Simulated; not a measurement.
A plane-wave DFT run (scalar-relativistic PAW potentials unless the input names others): input and command.

```yaml
crystal:
  lattice:
    - [2.9429797569, 0.0, 0.0]
    - [-1.4714898785, 2.5486952323, 0.0]
    - [0.0, 0.0, 8.8156953613]
  atoms:
    - { symbol: Al, position: [0.0, 0.0, 0.148764454] }
    - { symbol: Al, position: [0.0, 0.0, 0.851235546] }
    - { symbol: O, position: [0.3333333333, 0.6666666667, 0.2215798693] }
    - { symbol: O, position: [0.6666666667, 0.3333333333, 0.0] }
    - { symbol: O, position: [0.3333333333, 0.6666666667, 0.7784201307] }
basis:
  ecutwfc: 420
kpoints:
  mp_grid: { grid: [1, 1, 1] }
hamiltonian:
  xc: pbesol
scf:
  occupations: { method: gaussian, width: 0.05 }
  max_iter: 60
output:
  forces: true
  eigenvalues: true
  stress: true
```

```bash
dft run input.yaml --threads 1 --pin off --max-ram 2560MiB --backend cpu --events-out ev --progress --plain --runs-dir out
```

Abridged log:
```
Basis set: ecut = 420 eV, 1277 PW (Γ), exchange–correlation on 40×40×120 points (8 copies of the dense FFT grid, shifted against one another)
Bands: 17, of which v1, the nominal top of the filled ones, is band 12 counted from 1 (11 counted from 0)
Symmetry: 12 space group operations
k-points: 1
SCF iter   1: F=—  HF=-2724.417758 eV  |F-HF|=—  |Δ(HF+E_count)|=         —  Δρ=8.43e-2  dr2=2.58e0  ethr=1.77e-3  ⟨swp⟩=8.0  Hψ=110  notcnv=0
SCF iter   2: F=—  HF=-2723.750680 eV  |F-HF|=—  |Δ(HF+E_count)|=   6.67e-1  Δρ=4.39e-2  dr2=4.85e-1  ethr=1.77e-3  ⟨swp⟩=3.0  Hψ=45  notcnv=0  defer=1
SCF iter   3: F=—  HF=-2723.690039 eV  |F-HF|=—  |Δ(HF+E_count)|=   6.06e-2  Δρ=1.73e-2  dr2=8.96e-2  ethr=1.77e-3  ⟨swp⟩=2.0  Hψ=29  notcnv=0
automatic band count: iteration 3 solves 16 bands in place of 17: the levels show a gap, and the empty bands left out lie too high to hold charge; the band table lists the bands solved (type scf.n_extra_bands for more)
SCF iter   4: F=—  HF=-2723.713064 eV  |F-HF|=—  |Δ(HF+E_count)|=   2.30e-2  Δρ=1.16e-2  dr2=8.22e-2  ethr=3.73e-4  ⟨swp⟩=4.0  Hψ=46  notcnv=0
SCF iter   5: F=—  HF=-2723.700889 eV  |F-HF|=—  |Δ(HF+E_count)|=   1.22e-2  Δρ=2.48e-3  dr2=3.05e-3  ethr=3.43e-4  ⟨swp⟩=3.0  Hψ=28  notcnv=0
SCF iter   6: F=—  HF=-2723.701925 eV  |F-HF|=—  |Δ(HF+E_count)|=   1.04e-3  Δρ=3.91e-4  dr2=9.26e-5  ethr=1.27e-5  ⟨swp⟩=2.0  Hψ=36  notcnv=0
SCF iter   7: F=—  HF=-2723.701969 eV  |F-HF|=—  |Δ(HF+E_count)|=   4.42e-5  Δρ=6.55e-5  dr2=1.21e-6  ethr=3.86e-7  ⟨swp⟩=2.0  Hψ=28  notcnv=0
SCF iter   8: F=-2723.701972 eV  HF=-2723.701972 eV  |F-HF|=2.59e-8  |Δ(HF+E_count)|=   2.65e-6  Δρ=8.58e-6  dr2=5.80e-8  ethr=4.17e-10  ⟨swp⟩=7.0  Hψ=101  notcnv=0
SCF 1 converged in 8 iterations: F = -2723.701972 eV  dr2 = 5.80e-8
SCF converged after 8 iterations
Free energy (F): -2723.701972 eV
Harris-Foulkes:  -2723.701972 eV  (|F-HF|=2.59e-8)
Internal energy: -2723.701972 eV  (E = F + TS)
E sigma→0 (E₀):  -2723.701972 eV
Fermi energy:    4.783251 eV
--- Forces (eV/Å), atoms counted from 1 ---
  atom   1  Al     0.00000000     0.00000000     5.34755268
  atom   2  Al     0.00000000     0.00000000    -5.34755268
  atom   3  O      0.00000000     0.00000000    -3.38413607
  atom   4  O      0.00000000     0.00000000     0.00000000
  atom   5  O      0.00000000     0.00000000     3.38413607
--- Stress (GPa, compression-positive) ---
       22.142661       0.000000       0.000000
        0.000000      22.142661       0.000000
        0.000000       0.000000       2.883238
  P = ⅓ Tr σ = 15.7229 GPa (157.229 kbar)
```

Q: Find the fault.

A: The fault is one k-point for a small cell (kpoints.mp_grid.grid: [12, 12, 4] → [1, 1, 1], the first being the value of the sound run). Setting it back cures it. The run converged all the same, with an energy at zero smearing 2.9 eV/atom above the reference's, pressure 15.72 GPa, largest force 5.348 eV/Å, gap on the mesh 3.91 eV, so convergence alone doesn't show that an input is right. A reference run from the same start on usual settings converged with pressure -3.71 GPa, largest force 1.280 eV/Å, gap on the mesh 4.07 eV.

It took 0.67 s on 1 thread of Intel(R) Xeon(R) Platinum 8259CL CPU @ 2.50GHz (Skylake/Cascade Lake) (shared host), peak memory 0.31 GiB.